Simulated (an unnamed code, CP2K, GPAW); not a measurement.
One calculation of Pt, 3 ways

```
Pt
1.0
     2.77313    0.00000    0.00000
     1.38657    2.40160    0.00000
     1.38657    0.80053    2.26425
Pt
1
Direct
  0.00000 0.00000 0.00000
```

Alike in all runs: task single point; functional RPBE; k mesh 12 × 12 × 12; occupations gaussian, width 0.02 eV; no spin polarisation; no spin-orbit coupling. Pressure is positive in compression and, in plane waves, holds the error of the finite cutoff.

```csv
program and potentials,plane-wave cutoff (eV),notes,band gap (eV),pressure (GPa)
"unnamed code, all-electron LAPW, scalar-relativistic",-,-,no gap,14.43
"CP2K, POTENTIAL_UZH Pt GTH-PBE-q18; TZVP-MOLOPT-PBE-GTH basis",-,atomic basis; potentials made for PBE; 18 valence electrons an atom on average,no gap,14.07
"GPAW, the program's PAW data sets (release 1.2.1) made for this functional",600,16 valence electrons an atom on average,no gap,14.46
```

None finds a gap. The pressure spans 14.07 (CP2K, POTENTIAL_UZH Pt GTH-PBE-q18; TZVP-MOLOPT-PBE-GTH basis) to 14.46 GPa (GPAW, the program's PAW data sets (release 1.2.1) made for this functional), with all-electron results at 14.43. The cell lies far from this level's equilibrium. Rows in atomic bases carry the error of their basis and grid, which can be large.

The functional is the same throughout but for its coding, so the spread measures potentials, basis and numerics; runs on potential files found faulty are left out.

All three calculations put platinum under strong compression at a cell size close to that of the real metal at ambient pressure, where the true stress is nearly zero. The likely cause is the functional: RPBE strengthens the gradient correction to exchange, which favours the more inhomogeneous density of separated atoms, weakens cohesion and shifts the equilibrium to a larger volume. Because platinum is very stiff, even a modest error in bond length appears as a large pressure.

The all-electron value of 14.43 GPa and the PAW value of 14.46 GPa nearly coincide, which suggests that treating only 16 electrons as valence costs little here. CP2K's slightly lower 14.07 GPa may reflect its PBE-made potential or its atomic basis. These differences are far too small to account for the compression itself. The missing gap is as expected for a metal whose 5d states overlap a broad 6s–6p band. A pressure at one volume fixes neither the equilibrium lattice constant nor the bulk modulus.

Wall time: RPBE single point in the unnamed code, 10 s on one thread of Arm Neoverse V2. Time covers all that its run computed. The hosts were shared with other jobs. The unnamed code was a development build.
